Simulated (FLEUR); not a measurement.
## AlAs under changes of volume

One of the cells (22.675 Å³/atom); the others are scaled copies at fixed shape and fractional positions:

```
As Al
1.0
     0.00000    2.83040    2.83040
     2.83040    0.00000    2.83040
     2.83040    2.83040    0.00000
As Al
1 1
Direct
  0.75000 0.75000 0.75000
  0.00000 0.00000 0.00000
```

| Item | Value |
| --- | --- |
| Program | FLEUR MaX-R8.1 (later development tree) |
| Functional | PBEsol |
| Potentials or basis | all-electron |
| Basis | FLAPW |
| Kmax | 5.03 1/bohr |
| k mesh | 8 × 8 × 8 |
| Occupations | fermi-dirac, width 0.05 eV |
| Spin | no spin polarisation |

```csv
volume (Å³/atom),energy over the lowest point (meV/atom),gap on the mesh (eV)
21.314,?,?
21.768,11.98,1.26
22.221,3.65,1.29
22.675,0.00,1.33
23.128,0.56,1.36
23.582,4.92,1.39
24.035,12.67,1.42
```

Problem. What does the run at 21.314 Å³/atom give?

Solution. Energy over the lowest point 25.48 meV/atom; gap on the mesh 1.22 eV.

Worked out: A Birch-Murnaghan fit of order 3 (a polynomial in V^(-2/3)) to the other rows has its minimum at 22.84 Å³/atom with B0 = V·E''(V) = 72 GPa and B' = 4.4. It gives 25.55 meV/atom at 21.314 Å³/atom, against the run's 25.48. A straight line through the other rows of the gap, of slope 1.63 eV per unit of ln V, extrapolates to 1.23 eV, against the run's 1.22.

Energies are extrapolated to zero smearing.

A mesh can miss the band edges. Spin-orbit coupling on As is left out.

Cost: 7 timed runs behind this (PBEsol equation of state; inputs of 2 atoms) took 2.1 to 2.9 min of wall time each (median 2.5 min), on one thread of Arm Neoverse V2. Launch command: `inpgen -f crystal.txt -profile fastHighL; fleur_MPI`. The hosts were shared, so the times are rough.
